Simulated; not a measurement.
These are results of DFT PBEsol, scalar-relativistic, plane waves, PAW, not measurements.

Cutoff 420 eV; k points 10×10×8 on the computed 4-atom cell (Γ-centred); Gaussian smearing, width 0.10 eV; no spin polarisation.

```yaml
crystal:
  lattice:
    - [4.10820, 0.00000, 0.00000]
    - [0.00000, 4.10820, 0.00000]
    - [0.00000, 0.00000, 5.59876]
  atoms:
    - { symbol: Ba, position: [0.00000, 0.00000, 0.00000] }
    - { symbol: Ba, position: [0.50000, 0.50000, 0.50000] }
    - { symbol: N, position: [0.98874, 0.97407, 0.51696] }
    - { symbol: F, position: [0.50000, 0.50000, 0.00000] }
```

(1) Is this geometry at equilibrium? Which atom feels the largest force?

(2) Give all forces and the stress.

## Answers

(1) It isn't. Atom 1 (Ba) feels (0.04, 0.10, -0.28) eV/Å, 0.303 eV/Å in size.

(2)
```json
{"atom": "Ba1", "Fx": "0.043", "Fy": "0.102", "Fz": "-0.282"}
{"atom": "Ba2", "Fx": "0.028", "Fy": "0.080", "Fz": "0.038"}
{"atom": "N3", "Fx": "-0.060", "Fy": "-0.158", "Fz": "0.191"}
{"atom": "F4", "Fx": "-0.011", "Fy": "-0.024", "Fz": "0.053"}
```
Stress (GPa, compression positive):
```
-3.13  0.17 -0.05
 0.17 -3.17 -0.11
-0.05 -0.11 -4.39
```

Run time: the PBEsol single point behind this (4 atoms in its input) took 2.3 min of wall time on one thread (processor not recorded). The command was `dft run input.yaml --threads 1 --pin off --max-ram 1331MiB --backend cpu --events-out ev --progress --plain --runs-dir out`. The program was a development build.
